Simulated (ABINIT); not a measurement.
# Ti2Sn (P6_3/mmc) in ABINIT: band structure with r2SCAN

Aim: the band structure of Ti2Sn with r2SCAN.

All numbers are computed with ABINIT 10.8.3 (patched build); they aren't measurements. Logs are shortened: lines on timing, memory, paths and dates and some standing lists are left out, and cuts for length are marked. The log counts tension as positive stress, the text compression.

**1. The structure**

The structure is hexagonal, space group P6_3/mmc (No. 194). Conventional cell: a = 4.653 Å, b = 4.653 Å, c = 5.700 Å, α = 90.00°, β = 90.00°, γ = 120.00°. Sn (site symmetry -6m2) has 11 Ti at 2.69 to 3.04 Å as nearest neighbours. Around Ti (site symmetry -3m) lie 8 Ti at 2.85 to 3.04 Å and 6 Sn at 3.04 Å. Ti (site symmetry -6m2) is surrounded by 5 Sn at 2.69 to 2.85 Å and 6 Ti at 3.04 Å.

**2. Band structure, r2SCAN**

Contents of run.abi:

```
# Datasets: ground state, then fixed potential
ndtset 2

# Pseudopotentials
pp_dirpath "./"
pseudos "Sn.GGA_PBE-JTH.xml, Ti.GGA_PBE-JTH.xml"

# Structure
acell 3*1.0 Angstrom
rprim
     4.6530000000     0.0000000000     0.0000000000
    -2.3265000000     4.0296162038     0.0000000000
     0.0000000000     0.0000000000     5.7000000000
ntypat 2
znucl 50 22
natom 6
typat 1 1 2 2 2 2
xcart
     4.3964478294     2.5382903373     8.0785791828
    -0.0000000004     5.0765806753     2.6928597276
     0.0000000000     0.0000000000     5.3857194552
     0.0000000000     0.0000000000     0.0000000000
     4.3964478294     2.5382903373     2.6928597276
    -0.0000000004     5.0765806753     8.0785791828

# Plane-wave basis
ecut 707.496042 eV
pawecutdg 48.0

# Exchange and correlation
ixc -497498
usekden 1
pawxcdev 0

# Bands and occupations
occopt 3
tsmear 0.05 eV

# SCF cycle
nstep 100

# Output
iomode 3
prtwf 0
prteig 0
prtebands 0
prtden1 1
prtkden1 1

# Dataset 1
kptopt1 1
ngkpt1 4 4 3
nshiftk1 1
shiftk1 0.0 0.0 0.0
nband1 46
tolvrs1 1.0e-7

# Dataset 2: bands along G-M-K-G-A-L-H-A
iscf2 -2
getden2 1
getkden2 1
nband2 52
nbdbuf2 4
tolwfr2 1.0e-11
kptopt2 -7
ndivsm2 8
prteig2 1
kptbounds2
     0.0000000000     0.0000000000     0.0000000000
     0.5000000000     0.0000000000     0.0000000000
     0.3333333333     0.3333333333     0.0000000000
     0.0000000000     0.0000000000     0.0000000000
     0.0000000000     0.0000000000     0.5000000000
     0.5000000000     0.0000000000     0.5000000000
     0.3333333333     0.3333333333     0.5000000000
     0.0000000000     0.0000000000     0.5000000000
```

Potentials or basis: JTH PAW PBE v2.0.

On the command line:

```bash
$ abinit run.abi > log 2>&1
```

run.abo:

```text
.Version 10.8.3 of ABINIT
 DATASET    1 : space group P6_3/m m c (#194); Bravais hP (primitive hexag.)
================================================================================
 Values of the parameters that define the memory need for DATASET  1.
     intxc =       0    ionmov =       0      iscf =      17    lmnmax =      18
     lnmax =       6     mgfft =      50  mpssoang =       3    mqgrid =    3360
     natom =       6  nloc_mem =       2    nspden =       1   nspinor =       1
    nsppol =       1      nsym =      24    n1xccc =       1    ntypat =       2
    occopt =       3   xclevel =       2
       mpw =        4592          nfft =      101250          nkpt =           8
 PAW method is used; the additional fine FFT grid is defined by:
   mgfftf=        72    nfftf =    259200
================================================================================
================================================================================

 DATASET    2 : space group P6_3/m m c (#194); Bravais hP (primitive hexag.)
================================================================================
 Values of the parameters that define the memory need for DATASET  2.
     intxc =       0    ionmov =       0      iscf =      -2    lmnmax =      18
     lnmax =       6     mgfft =      50  mpssoang =       3    mqgrid =    3360
     natom =       6  nloc_mem =       2    nspden =       1   nspinor =       1
    nsppol =       1      nsym =      24    n1xccc =       1    ntypat =       2
    occopt =       3   xclevel =       2
       mpw =        4598          nfft =      101250          nkpt =          87
 PAW method is used; the additional fine FFT grid is defined by:
   mgfftf=        72    nfftf =    259200
================================================================================
================================================================================

--------------------------------------------------------------------------------
------------- Echo of variables that govern the present computation ------------
--------------------------------------------------------------------------------
 -outvars: echo values of preprocessed input variables --------
            acell      1.8897261259E+00  1.8897261259E+00  1.8897261259E+00 Bohr
              amu      1.18710000E+02  4.78800000E+01
             ecut      2.60000000E+01 Hartree
           getden1          0
           getden2          1
          getkden1          0
          getkden2          1
             iscf1         17
             iscf2         -2
                       outvar_i_n : Printing only first  50 k-points.
[... 1899 lines left out ...]
 length scales=  1.889726125908  1.889726125908  1.889726125908 bohr
              =  1.000000000000  1.000000000000  1.000000000000 angstroms
 Eigenvalues (hartree) for nkpt=  87  k points:
 kpt#   1, nband= 52, wtk=  1.00000, kpt=  0.0000  0.0000  0.0000 (reduced coord)
  -1.85455   -1.85401   -1.84962   -1.84814   -0.94958   -0.94864   -0.94581   -0.94566
  -0.94566   -0.94257   -0.94257   -0.93804   -0.93804   -0.93643   -0.93643   -0.92963
  -0.47933   -0.47933   -0.47773   -0.47773   -0.47669   -0.47669   -0.47650   -0.47650
  -0.47576   -0.47576   -0.06645    0.04744    0.15238    0.19778    0.19778    0.24991
   0.24991    0.27222    0.27965    0.27965    0.28670    0.28670    0.36345    0.36345
   0.37609    0.38399    0.40785    0.40785    0.40860    0.40860    0.41629    0.43595
   0.43595    0.45567    0.47034    0.49685
 kpt#   2, nband= 52, wtk=  1.00000, kpt=  0.0357  0.0000  0.0000 (reduced coord)
  -1.85454   -1.85401   -1.84962   -1.84814   -0.94960   -0.94864   -0.94589   -0.94568
  -0.94564   -0.94256   -0.94248   -0.93804   -0.93802   -0.93646   -0.93642   -0.92963
  -0.47933   -0.47932   -0.47773   -0.47772   -0.47670   -0.47670   -0.47651   -0.47650
  -0.47577   -0.47576   -0.06598    0.04733    0.15276    0.19777    0.19807    0.24705
   0.25000    0.27442    0.27922    0.27986    0.28623    0.28677    0.36323    0.36323
   0.37578    0.38446    0.40616    0.40706    0.40738    0.40860    0.41931    0.43570
   0.43583    0.45645    0.46989    0.49230
 kpt#   3, nband= 52, wtk=  1.00000, kpt=  0.0714  0.0000  0.0000 (reduced coord)
[... 665 lines left out ...]
  -0.94426   -0.94426   -0.93783   -0.93783   -0.93708   -0.93708   -0.93703   -0.93703
  -0.47880   -0.47880   -0.47712   -0.47712   -0.47712   -0.47712   -0.47618   -0.47618
  -0.47618   -0.47618   -0.02173   -0.02173    0.21015    0.21015    0.21332    0.21332
   0.22781    0.22781    0.29564    0.29564    0.29571    0.29571    0.35331    0.35331
   0.39256    0.39256    0.39274    0.39274    0.40761    0.40761    0.40803    0.40803
   0.43794    0.43794    0.51190    0.51231
 kpt#  87, nband= 52, wtk=  1.00000, kpt=  0.0000  0.0000  0.5000 (reduced coord)
  -1.85425   -1.85425   -1.84891   -1.84891   -0.94927   -0.94927   -0.94427   -0.94427
  -0.94427   -0.94427   -0.93778   -0.93778   -0.93709   -0.93709   -0.93709   -0.93709
  -0.47881   -0.47881   -0.47712   -0.47712   -0.47712   -0.47712   -0.47618   -0.47618
  -0.47618   -0.47618   -0.02212   -0.02212    0.21310    0.21310    0.21310    0.21310
   0.22568    0.22568    0.29553    0.29553    0.29553    0.29553    0.35302    0.35302
   0.39351    0.39351    0.39351    0.39351    0.40781    0.40781    0.40781    0.40781
   0.43724    0.43724    0.51581    0.51612

== END DATASET(S) ==============================================================
================================================================================

 -outvars: echo values of variables after computation  --------
            acell      1.8897261259E+00  1.8897261259E+00  1.8897261259E+00 Bohr
           etotal1    -3.2081855294E+02
            fcart1    -0.0000000000E+00  1.1315312753E-27 -0.0000000000E+00
                      -0.0000000000E+00 -1.1315312753E-27 -0.0000000000E+00
                       2.4498370740E-28  4.2432422825E-28 -0.0000000000E+00
                      -2.4498370740E-28 -4.2432422825E-28 -0.0000000000E+00
                      -0.0000000000E+00  1.1315312753E-27 -0.0000000000E+00
                      -0.0000000000E+00 -1.1315312753E-27 -0.0000000000E+00
            rprim      4.6530000000E+00  0.0000000000E+00  0.0000000000E+00
                      -2.3265000000E+00  4.0296162038E+00  0.0000000000E+00
                       0.0000000000E+00  0.0000000000E+00  5.7000000000E+00
           strten1    -2.2593040605E-04 -2.2593040595E-04  5.0976228778E-06
                       0.0000000000E+00  0.0000000000E+00  0.0000000000E+00
           xangst      2.3264999992E+00  1.3432053999E+00  4.2749999981E+00
                      -7.7377758120E-10  2.6864108012E+00  1.4249999981E+00
                      -7.7377750557E-10 -1.3499837254E-09  2.8499999981E+00
                      -7.7377750557E-10 -1.3499837254E-09 -1.9247122937E-09
                       2.3264999992E+00  1.3432053999E+00  1.4249999981E+00
                      -7.7377758120E-10  2.6864108012E+00  4.2749999981E+00
             xred      6.6666666633E-01  3.3333333300E-01  7.4999999966E-01
                       3.3333333300E-01  6.6666666633E-01  2.4999999966E-01
                      -3.3380420650E-10 -3.3501545982E-10  4.9999999966E-01
                      -3.3380420650E-10 -3.3501545982E-10 -3.3766882346E-10
                       6.6666666633E-01  3.3333333300E-01  2.4999999966E-01
                       3.3333333300E-01  6.6666666633E-01  7.4999999966E-01
 Calculation completed.
```

Run time: 44 min. Hardware: 1 thread of Arm Neoverse V1, shared host; peak memory 0.52 GiB.

What came out:

- Free energy: -8729.9176 eV
- Pressure: 4.4 GPa
- Band gap on the k mesh: 0.28 eV, indirect (least direct gap 0.37 eV)
- Band gap along the path: 0.22 eV, indirect (least direct gap 0.40 eV)
- Valence electrons inside the program's atomic spheres: Sn 12.21; Ti 10.12, 10.20

Levels at the corners of the path, in eV from the valence-band top:
| point | band 35 | band 36 | band 37 | band 38 | band 39 | band 40 | band 41 | band 42 |
| --- | --- | --- | --- | --- | --- | --- | --- | --- |
| Γ | -1.19 | -1.19 | -1.00 | -1.00 | 1.09 | 1.09 | 1.44 | 1.65 |
| M | -1.86 | -0.70 | -0.52 | 0.00 | 0.40 | 0.40 | 0.56 | 0.60 |
| K | -1.08 | -0.71 | -0.44 | -0.44 | 0.59 | 0.63 | 0.63 | 0.83 |
| Γ | -1.19 | -1.19 | -1.00 | -1.00 | 1.09 | 1.09 | 1.44 | 1.65 |
| A | -0.76 | -0.76 | -0.76 | -0.76 | 0.81 | 0.81 | 1.91 | 1.91 |
| L | -0.65 | -0.65 | -0.43 | -0.43 | 0.41 | 0.41 | 0.88 | 0.88 |
| H | -0.36 | -0.36 | -0.33 | -0.33 | 0.22 | 0.22 | 0.83 | 0.83 |
| A | -0.76 | -0.76 | -0.76 | -0.76 | 0.81 | 0.81 | 1.91 | 1.91 |

Caveat: totals of a meta-GGA on PAW files have another zero than those of a GGA; the PAW data sets were made with another functional, which shifts forces and pressure a little; spin-orbit coupling is left out, which moves the levels of the heavy elements.

**3. For comparison**

An earlier run on the cell as given: functional PBEsol; potentials or basis JTH PAW PBE v2.0; cutoff 599 eV; k mesh 7 × 7 × 5; occupations fermi-dirac, width 0.05 eV; no spin polarisation.

- Pressure: -0.3 GPa
- Valence electrons inside the program's atomic spheres: Sn 12.22; Ti 10.14, 10.22
